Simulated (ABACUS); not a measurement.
# GaAs (F-43m) in ABACUS: a series of runs

The runs below take GaAs through band structure, equation of state, with HCTH407.

All numbers are computed with ABACUS 3.10.1; they aren't measurements. Logs are shortened: lines on timing, memory, paths and dates and some standing lists are left out, and cuts for length are marked.

**Measured values to compare with.**

“Evidence of valence band perturbations in GaAsN/GaAs(001): A combined variable-angle spectroscopic ellipsometry and modulated photoreflectance investigation”, 2008, arxiv:0805.2212 reports, for a bulk crystal of GaAs at 300 K: band gap 1.412 ± 0.01 eV (direct).

The results are compared with them further down.

## Step 1: Starting point

It takes space group F-43m (No. 216, cubic). The conventional cell has a = 5.654 Å, b = 5.654 Å, c = 5.654 Å, α = 90.00°, β = 90.00°, γ = 90.00°. As (site symmetry -43m) is surrounded by 4 Ga at 2.45 Å. Ga (site symmetry -43m) is surrounded by 4 As at 2.45 Å.

## Step 2: Band structure, HCTH407

INPUT

```
INPUT_PARAMETERS
suffix              GaAs
calculation         nscf
basis_type          pw
pseudo_dir          ./
symmetry            -1
dft_functional      GGA_XC_HCTH_407
ecutwfc             84.0
pseudo_rcut         10
nspin               1
nbands              24
ks_solver           dav
smearing_method     fd
smearing_sigma      0.00367493
scf_thr             1e-08
scf_nmax            100
mixing_type         broyden
mixing_beta         0.7
init_chg            file
pw_diag_thr         1e-07
out_band            1
kpar                4
```

STRU

```
ATOMIC_SPECIES
As 74.9216 As.upf
Ga 69.7230 Ga.upf

LATTICE_CONSTANT
1.8897261246

LATTICE_VECTORS
0.0000000000 2.8268500000 2.8268500000
2.8268500000 0.0000000000 2.8268500000
2.8268500000 2.8268500000 0.0000000000

ATOMIC_POSITIONS
Direct

As
0.0
1
0.7500000000 0.7500000000 0.7500000000 1 1 1

Ga
0.0
1
0.0000000000 0.0000000000 0.0000000000 1 1 1
```

KPT

```
K_POINTS
12
Line
0.00000000 0.00000000 0.00000000 10 // G
0.50000000 0.00000000 0.50000000 10 // X
0.50000000 0.25000000 0.75000000 10 // W
0.37500000 0.37500000 0.75000000 10 // K
0.00000000 0.00000000 0.00000000 10 // G
0.50000000 0.50000000 0.50000000 10 // L
0.62500000 0.25000000 0.62500000 10 // U
0.50000000 0.25000000 0.75000000 10 // W
0.50000000 0.50000000 0.50000000 10 // L
0.37500000 0.37500000 0.75000000 1 // K
0.62500000 0.25000000 0.62500000 10 // U
0.50000000 0.00000000 0.50000000 1 // X
```

Potentials or basis: unnamed-code NC PBE, plane waves.

On the command line:

```sh
OMP_NUM_THREADS=1 mpirun -np 4 abacus > log
```

running log:

```text
[... set-up lines left out ...]
 PW ALGORITHM --------------- ION=   1  ELEC=   1--------------------------------

 k(1/102) Iter steps (avg)=9 threshold=1e-07

 k(2/102) Iter steps (avg)=10 threshold=1e-07

 k(3/102) Iter steps (avg)=10 threshold=1e-07

 k(4/102) Iter steps (avg)=9 threshold=1e-07

 k(5/102) Iter steps (avg)=10 threshold=1e-07

 k(6/102) Iter steps (avg)=12 threshold=1e-07
 k(7/102) Iter steps (avg)=17 threshold=1e-07
 k(8/102) Iter steps (avg)=20 threshold=1e-07

 k(9/102) Iter steps (avg)=21 threshold=1e-07
 k(10/102) Iter steps (avg)=14 threshold=1e-07
 k(11/102) Iter steps (avg)=14 threshold=1e-07
 k(12/102) Iter steps (avg)=15 threshold=1e-07
 k(13/102) Iter steps (avg)=12 threshold=1e-07
 k(14/102) Iter steps (avg)=14 threshold=1e-07
 k(15/102) Iter steps (avg)=18 threshold=1e-07
 k(16/102) Iter steps (avg)=20 threshold=1e-07
 k(17/102) Iter steps (avg)=29 threshold=1e-07
 k(18/102) Iter steps (avg)=30 threshold=1e-07
 k(19/102) Iter steps (avg)=32 threshold=1e-07
 k(20/102) Iter steps (avg)=31 threshold=1e-07
 k(21/102) Iter steps (avg)=28 threshold=1e-07
 k(22/102) Iter steps (avg)=22 threshold=1e-07
 k(23/102) Iter steps (avg)=20 threshold=1e-07
 k(24/102) Iter steps (avg)=19 threshold=1e-07
 k(25/102) Iter steps (avg)=17 threshold=1e-07
 k(26/102) Iter steps (avg)=18 threshold=1e-07
[... levels at 26 k points of this process ...]

 Density error is 0.00000000000
                          Error Threshold = 1.00000000000e-07
----------------------------------------------------------
     Energy           Rydberg                 eV
----------------------------------------------------------
 E_KohnSham     -368.6698028992      -5016.0099999661
 E_KS(sigma->0) -368.6698019642      -5016.0099872448
 E_Harris       -368.6698028992      -5016.0099999661
 E_band         -23.0664918700       -313.8357223023
 E_one_elec     -193.1248185207      -2627.5979570980
 E_Hartree      116.1154620345       1579.8319095713
 E_xc           -93.3076107622       -1269.5151731323
 E_Ewald        -198.3528337807      -2698.7287538646
 E_entropy(-TS) -0.0000018700        -0.0000254425
 E_descf        0.0000000000         0.0000000000
 E_exx          0.0000000000         0.0000000000
 E_Fermi        0.6764401274         9.2034400887
----------------------------------------------------------

 charge density convergence is achieved
 final etot is -5016.0100000 eV
 EFERMI = 9.2034400887 eV

 STATE ENERGY(eV) AND OCCUPATIONS    NSPIN == 1
 1/26 kpoint (Cartesian) = 0.0000 0.0000 0.0000 (3839 pws)
       1       -27.4891      0.0196078
       2       -27.4891      0.0196078
       3       -27.4891      0.0196078
       4       -27.4845      0.0196078
       5       -27.4845      0.0196078
       6       -6.76495      0.0196078
[... 16 lines left out ...]
      23        20.7828        0.00000
      24        20.7828        0.00000

 2/26 kpoint (Cartesian) = 0.0000 0.017688 0.0000 (3923 pws)
       1       -27.4891      0.0196078
       2       -27.4891      0.0196078
       3       -27.4891      0.0196078
       4       -27.4845      0.0196078
       5       -27.4845      0.0196078
       6       -6.76748      0.0196078
[... 16 lines left out ...]
      23        20.8667        0.00000
      24        21.1938        0.00000

 3/26 kpoint (Cartesian) = 0.0000 0.035375 0.0000 (3931 pws)
       1       -27.4892      0.0196078
       2       -27.4889      0.0196078
       3       -27.4889      0.0196078
       4       -27.4845      0.0196078
       5       -27.4844      0.0196078
       6       -6.77463      0.0196078
[... 16 lines left out ...]
      23        21.1191        0.00000
      24        21.8171        0.00000

 4/26 kpoint (Cartesian) = 0.0000 0.053063 0.0000 (3939 pws)
       1       -27.4892      0.0196078
       2       -27.4888      0.0196078
       3       -27.4888      0.0196078
       4       -27.4846      0.0196078
       5       -27.4843      0.0196078
       6       -6.78521      0.0196078
[... 16 lines left out ...]
      23        21.5406        0.00000
      24        22.3867        0.00000

 5/26 kpoint (Cartesian) = 0.0000 0.070750 0.0000 (3951 pws)
       1       -27.4893      0.0196078
       2       -27.4886      0.0196078
       3       -27.4886      0.0196078
       4       -27.4846      0.0196078
       5       -27.4842      0.0196078
       6       -6.79777      0.0196078
[... 16 lines left out ...]
      23        22.1317        0.00000
      24        22.9749        0.00000

 6/26 kpoint (Cartesian) = 0.0000 0.088438 0.0000 (3976 pws)
       1       -27.4894      0.0196078
       2       -27.4883      0.0196078
       3       -27.4883      0.0196078
       4       -27.4847      0.0196078
       5       -27.4841      0.0196078
       6       -6.81086      0.0196078
[... 16 lines left out ...]
      23        22.8896        0.00000
      24        23.6529        0.00000

[... levels at 20 further k points ...]

 --------------------------------------------
 !FINAL_ETOT_IS -5016.009999966102 eV
 --------------------------------------------

 Output bands in file: OUT.GaAs/BANDS_1.dat
```

Run time: 14 s. Hardware: 4 MPI ranks of Intel Xeon Platinum 8488C (Sapphire Rapids), shared host; peak memory 0.48 GiB.

Results:

```
Band gap along the path : 0.79 eV, direct
```

Levels at the corners of the path, in eV from the Fermi level:
| point | band 10 | band 11 | band 12 | band 13 | band 14 | band 15 | band 16 | band 17 | band 18 | band 19 |
| --- | --- | --- | --- | --- | --- | --- | --- | --- | --- | --- |
| Γ | -15.90 | -13.04 | -0.42 | -0.42 | -0.42 | 0.37 | 3.45 | 3.45 | 3.45 | 7.92 |
| X | -15.89 | -10.62 | -7.10 | -3.02 | -3.02 | 1.43 | 1.54 | 9.90 | 9.90 | 10.98 |
| W | -15.90 | -10.57 | -6.93 | -3.81 | -3.61 | 4.34 | 4.62 | 5.21 | 5.95 | 10.90 |
| K | -15.89 | -10.66 | -6.92 | -4.12 | -2.61 | 1.86 | 4.46 | 7.77 | 7.79 | 8.56 |
| Γ | -15.90 | -13.04 | -0.42 | -0.42 | -0.42 | 0.37 | 3.45 | 3.45 | 3.45 | 7.92 |
| L | -15.89 | -11.35 | -6.89 | -1.54 | -1.54 | 0.85 | 4.39 | 4.39 | 7.96 | 10.48 |
| U | -15.89 | -10.66 | -6.92 | -4.12 | -2.61 | 1.86 | 4.46 | 7.77 | 7.79 | 8.56 |
| W | -15.90 | -10.57 | -6.93 | -3.81 | -3.61 | 4.34 | 4.62 | 5.21 | 5.95 | 10.90 |
| L | -15.89 | -11.35 | -6.89 | -1.54 | -1.54 | 0.85 | 4.39 | 4.39 | 7.96 | 10.48 |
| K | -15.89 | -10.66 | -6.92 | -4.12 | -2.61 | 1.86 | 4.46 | 7.77 | 7.79 | 8.56 |
| U | -15.89 | -10.66 | -6.92 | -4.12 | -2.61 | 1.86 | 4.46 | 7.77 | 7.79 | 8.56 |
| X | -15.89 | -10.62 | -7.10 | -3.02 | -3.02 | 1.43 | 1.54 | 9.90 | 9.90 | 10.98 |

Caveat: the density is read from an earlier self-consistent run, whose mesh may be coarse; the potentials were made for another functional, which shifts forces and pressure.

## Step 3: Equation of state, HCTH407, 21.23 Å³/atom (volume scaled by 0.94)

INPUT

```
INPUT_PARAMETERS
suffix              GaAs
calculation         scf
basis_type          pw
pseudo_dir          ./
symmetry            1
dft_functional      GGA_XC_HCTH_407
ecutwfc             84
pseudo_rcut         10
nspin               1
nbands              18
ks_solver           dav
smearing_method     fd
smearing_sigma      0.00367493
scf_thr             1e-08
scf_nmax            100
mixing_type         broyden
mixing_beta         0.7
cal_force           1
cal_stress          1
kpar                4
```

Changes to STRU since step 2:

```diff
@@ -8,5 +8,5 @@
 LATTICE_VECTORS
-0.0000000000 2.8268500000 2.8268500000
-2.8268500000 0.0000000000 2.8268500000
-2.8268500000 2.8268500000 0.0000000000
+0.0000000000 2.7691429914 2.7691429914
+2.7691429914 0.0000000000 2.7691429914
+2.7691429914 2.7691429914 0.0000000000
```

KPT

```
K_POINTS
0
Gamma
6 6 6 0 0 0
```

Potentials or basis: unnamed-code NC PBE, plane waves.

On the command line:

```sh
OMP_NUM_THREADS=1 mpirun -np 4 abacus > log
```

It took 5.3 s on 4 MPI ranks of Intel Xeon Platinum 8488C (Sapphire Rapids), shared host; peak memory 0.36 GiB.

Results (log left out):

```
Free energy            : -5015.6589 eV
Pressure               : 11.3 GPa
Band gap on the k mesh : 1.28 eV, direct
```

Caveat: the potentials were made for another functional, which shifts forces and pressure.

## Step 4: Equation of state, HCTH407, 22.14 Å³/atom (volume scaled by 0.98)

INPUT is that of step 3.

Changes to STRU since step 3:

```diff
@@ -8,5 +8,5 @@
 LATTICE_VECTORS
-0.0000000000 2.7691429914 2.7691429914
-2.7691429914 0.0000000000 2.7691429914
-2.7691429914 2.7691429914 0.0000000000
+0.0000000000 2.8078772807 2.8078772807
+2.8078772807 0.0000000000 2.8078772807
+2.8078772807 2.8078772807 0.0000000000
```

KPT is that of step 3.

On the command line:

```sh
OMP_NUM_THREADS=1 mpirun -np 4 abacus > log
```

Run time: 5.3 s. Hardware: 4 MPI ranks of Intel Xeon Platinum 8488C (Sapphire Rapids), shared host; peak memory 0.36 GiB.

It converged, with:

* Free energy: -5015.7638 eV
* Pressure: 7.4 GPa
* Band gap on the k mesh: 0.95 eV, direct

Caveat: the potentials were made for another functional, which shifts forces and pressure.

## Step 5: Equation of state, HCTH407, 23.04 Å³/atom (volume scaled by 1.02)

INPUT is that of step 4.

Changes to STRU since step 4:

```diff
@@ -8,5 +8,5 @@
 LATTICE_VECTORS
-0.0000000000 2.8078772807 2.8078772807
-2.8078772807 0.0000000000 2.8078772807
-2.8078772807 2.8078772807 0.0000000000
+0.0000000000 2.8455714065 2.8455714065
+2.8455714065 0.0000000000 2.8455714065
+2.8455714065 2.8455714065 0.0000000000
```

KPT is that of step 4.

On the command line:

```sh
OMP_NUM_THREADS=1 mpirun -np 4 abacus > log
```

Wall time 5.3 s (4 MPI ranks of Intel Xeon Platinum 8488C (Sapphire Rapids), shared host); peak memory 0.4 GiB.

The run converged. Its results:

```
Free energy            : -5015.8293 eV
Pressure               : 4.3 GPa
Band gap on the k mesh : 0.64 eV, direct
```

Caveat: the potentials were made for another functional, which shifts forces and pressure.

## Step 6: Equation of state, HCTH407, 23.94 Å³/atom (volume scaled by 1.06)

INPUT is that of step 5.

Changes to STRU since step 5:

```diff
@@ -8,5 +8,5 @@
 LATTICE_VECTORS
-0.0000000000 2.8455714065 2.8455714065
-2.8455714065 0.0000000000 2.8455714065
-2.8455714065 2.8455714065 0.0000000000
+0.0000000000 2.8822925071 2.8822925071
+2.8822925071 0.0000000000 2.8822925071
+2.8822925071 2.8822925071 0.0000000000
```

KPT is that of step 5.

Potentials or basis: unnamed-code NC PBE, plane waves.

On the command line:

```sh
OMP_NUM_THREADS=1 mpirun -np 4 abacus > log
```

It took 5.5 s on 4 MPI ranks of Intel Xeon Platinum 8488C (Sapphire Rapids), shared host; peak memory 0.36 GiB.

Results (log left out):

| Item | Value |
| --- | --- |
| Free energy | -5015.8628 eV |
| Pressure | 1.7 GPa |
| Band gap on the k mesh | 0.35 eV, direct |

Caveat: the potentials were made for another functional, which shifts forces and pressure.

## Step 7: Equation of state, HCTH407

Potentials or basis: unnamed-code NC PBE, plane waves.

No new run: the results of the series are fitted here.

What came out:

| Property | Result |
| --- | --- |
| Equilibrium volume | 24.70 Å³/atom (rough: see the caveat) |
| Bulk modulus | 53 GPa (rough) |

Energy against volume, from the lowest point:
| volume (Å³/atom) | energy (meV/atom) |
| --- | --- |
| 21.234 | 101.95 |
| 22.138 | 49.49 |
| 23.041 | 16.76 |
| 23.945 | 0.00 |

Caveat: the minimum lies near or beyond the end of the volumes run; the potentials were made for another functional, which shifts forces and pressure.

## Step 8: How close it comes

Step 2. Measured gap of GaAs: 1.412 eV (direct; 300 K; “Evidence of valence band perturbations in GaAsN/GaAs(001): A combined variable-angle spectroscopic ellipsometry and modulated photoreflectance investigation”, 2008, arxiv:0805.2212). This calculation gives 0.79 eV (-0.62 eV). 3 values of this kind are on record (1.412 to 1.51 eV); this one was drawn at random among those near their median, those with a stated uncertainty first. Spin-orbit coupling on As, Ga is left out. The value is that of HCTH407, without temperature or zero-point motion.
